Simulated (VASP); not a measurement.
A run of VASP 6.6.1:

The input INCAR:

```
SYSTEM = BAs
  PREC = Accurate
  ENCUT = 520
  EDIFF = 1E-6
  ISMEAR = 0
  SIGMA = 0.05
  LREAL = .FALSE.
  LASPH = .TRUE.
  NELM = 100
  ALGO = Fast
  ISIF = 2
  LWAVE = .FALSE.
  LCHARG = .FALSE.
  GGA = CA
  NBANDS = 16
```

Contents of KPOINTS:

```
Automatic mesh
0
G
  12 12 6
  0 0 0
```

POSCAR

```
BAs
1.0
    3.3909340058      0.0000000000      0.0000000000
   -1.6954670029      2.9366349916      0.0000000000
    0.0000000000      0.0000000000      5.6095460000
B As
2 2
Direct
    0.3333333333      0.6666666667      0.3746760000
    0.6666666667      0.3333333333      0.8746760000
    0.3333333333      0.6666666667      0.0003230000
    0.6666666667      0.3333333333      0.5003230000
```

Potentials or basis: VASP PAW LDA potentials, release 64 (B, As).

Run with:

```bash
$ cat potpaw_LDA.64/B/POTCAR potpaw_LDA.64/As/POTCAR > POTCAR
$ mpirun -np 1 vasp_std > vasp.out
```

Hardware: 1 thread of AMD EPYC 9R45 96-Core Processor (Zen 5) (shared host).

Estimate the wall time of this run.

Run time: 38 s on 1 thread of AMD EPYC 9R45 96-Core Processor (Zen 5) (shared host), peak memory 0.16 GiB. Counts: scf iterations 14, k points 76.
